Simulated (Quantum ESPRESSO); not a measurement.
Zr, 2 atoms in the cell. It takes space group P6_3/mmc (No. 194, hexagonal). The conventional cell has a = 3.232 Å, b = 3.232 Å, c = 5.147 Å, α = 90.00°, β = 90.00°, γ = 120.00°. Zr (site symmetry -6m2) is surrounded by 12 Zr at 3.18 to 3.23 Å. 

```yaml
Program: Quantum ESPRESSO 7.5
Task: single point
Functional: HSE06
Potentials_or_basis: SG15 PBE 1.2
Cutoff: 898 eV
Density_cutoff: 3592 eV
k_mesh: 5 × 5 × 3
Occupations: fermi-dirac, width 0.05 eV
Spin: no spin polarisation
q_mesh_for_exact_exchange: 5 × 5 × 3
Cutoff_for_exact_exchange: 1795.95 eV
Mixing_beta: 0.5
Most_SCF_iterations: 120
SCF_threshold: 1e-07 Ry
```

Potentials or basis: SG15 PBE 1.2.

The run is started by

```bash
$ OMP_NUM_THREADS=1 mpirun -n 2 pw.x -nk 2 -in pw.in > pw.out
```

Hardware: 2 MPI ranks on Arm Neoverse V1, with other jobs on the host.

**Question.** Estimate the wall time of this run.

**Answer.** It took 6.5 min on 2 MPI ranks on Arm Neoverse V1, with other jobs on the host, peak memory 1 GiB a rank. Counts: scf iterations 8, k pools 2, bands 18, k points 10, g dense 22815.
